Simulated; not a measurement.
# TiO: how well frozen cores do

The same cell of TiO is computed with all-electron LAPW, PAW on the default files and datasets made for this crystal, to set the results side by side.

Computed with an electronic-structure code (DFT PBE, scalar-relativistic, unless a step's input says otherwise).

**1. The structure to begin with**

Symmetry: Fm-3m, No. 225, cubic system. Conventional cell: a = 4.293 Å, b = 4.293 Å, c = 4.293 Å, α = 90.00°, β = 90.00°, γ = 90.00°. Ti (site symmetry m-3m) has 6 O at 2.15 Å as nearest neighbours. O (site symmetry m-3m) has 6 Ti at 2.15 Å as nearest neighbours.

As a file:

```cif
data_structure
_symmetry_space_group_name_H-M 'P 1'
_symmetry_Int_Tables_number 1
_cell_length_a 3.0356
_cell_length_b 3.0356
_cell_length_c 3.0356
_cell_angle_alpha 60.000
_cell_angle_beta 60.000
_cell_angle_gamma 60.000
_cell_volume 19.78
loop_
_atom_site_label
_atom_site_type_symbol
_atom_site_fract_x
_atom_site_fract_y
_atom_site_fract_z
_atom_site_occupancy
Ti1 Ti 0.00000 0.00000 0.00000 1
O1 O 0.50000 0.50000 0.50000 1
```

The structure is an experimental refinement, used without relaxation.

Atoms are numbered in the order of the input: Ti1, O2.

**2. All-electron LAPW**

Input file input.yaml:

```yaml
crystal:
  lattice:
    - [0.0, 2.1465, 2.1465]
    - [2.1465, 0.0, 2.1465]
    - [2.1465, 2.1465, 0.0]
  atoms:
    - { symbol: Ti, position: [0.0, 0.0, 0.0] }
    - { symbol: O, position: [0.5, 0.5, 0.5] }
kpoints:
  mp_grid: { grid: [16, 16, 16] }
  band_path:
    path:
      - [0.0, 0.0, 0.0]
      - [0.5, 0.0, 0.5]
      - [0.625, 0.25, 0.625]
      - [0.375, 0.375, 0.75]
      - [0.0, 0.0, 0.0]
      - [0.5, 0.5, 0.5]
      - [0.5, 0.25, 0.75]
      - [0.5, 0.0, 0.5]
    npoints: 14
scf:
  occupations: { method: fermi_dirac, width: 0.08 }
hamiltonian:
  xc: pbe
  pseudopotentials: { kind: all_electron, lapw: { basis_error: 0.0005 } }
output:
  forces: true
  stress: true
  eigenvalues: true
  fatbands: true
  populations: true
  dos: { projected: true, de: 0.2, e_range: [-14, 8] }
```

The run is started by

```bash
$ dft run input.yaml --threads 1 --pin off --max-ram 2048MiB --backend cpu --events-out ev --progress --plain --runs-dir out
```

**3. PAW on the default files**

Changes to input.yaml since step 2:

```diff
@@ -25,3 +25,3 @@
   xc: pbe
-  pseudopotentials: { kind: all_electron, lapw: { basis_error: 0.0005 } }
+  pseudopotentials: { kind: paw }
 output:
@@ -30,4 +30,9 @@
   eigenvalues: true
-  fatbands: true
+  efg: { contact_densities: true }
   populations: true
+  bader: true
   dos: { projected: true, de: 0.2, e_range: [-14, 8] }
+  write_density: true
+  write_potential: true
+  elf: true
+  volumetric_format: npy
```

**4. Datasets made for this crystal**

Changes to input.yaml since step 3:

```diff
@@ -20,3 +20,3 @@
       - [0.5, 0.0, 0.5]
-    npoints: 14
+    npoints: 8
 scf:
@@ -25,3 +25,3 @@
   xc: pbe
-  pseudopotentials: { kind: paw }
+  pseudopotentials: { kind: all_electron, datasets: crystal }
 output:
@@ -31,8 +31 @@
   efg: { contact_densities: true }
-  populations: true
-  bader: true
-  dos: { projected: true, de: 0.2, e_range: [-14, 8] }
-  write_density: true
-  write_potential: true
-  elf: true
-  volumetric_format: npy
```

(Steps that only read results are left out.)

What does the calculation give? Wanted: pressure; gap; Bader charges; highest ELF.

**Answer**, as computed:

```
           quantity                                              value
           pressure  LAPW -1.71, PAW -1.69, crystal datasets -1.71 GPa
         gap (LAPW)                                               none
Bader charges (PAW)                              Ti1 +1.52, O2 -1.52 e
  highest ELF (PAW)                                0.82, 0.59 Å from O
```

**Reading.** The pressure of -1.7 GPa pushes the cell to shrink, with the atoms held in place. Bands cross the Fermi level: the crystal is a metal at this level. Ti 3d carries the largest share, 91 %, of the projected states within 0.3 eV of the Fermi level. The projection holds only the free atom's occupied shells (Ti 4s, Ti 3d, O 2s, O 2p in this range). In pressure, PAW differs from LAPW by +0.02 GPa. The price, with the outputs that each input asks for: 65 s for LAPW against 23 s for PAW, about 2.8 to one.

Run times: 3 timed runs behind this (inputs of 2 atoms) took 23 to 65 s of wall time each, on one thread of Arm Neoverse N1. The hosts were shared with other jobs. The program was a development build.
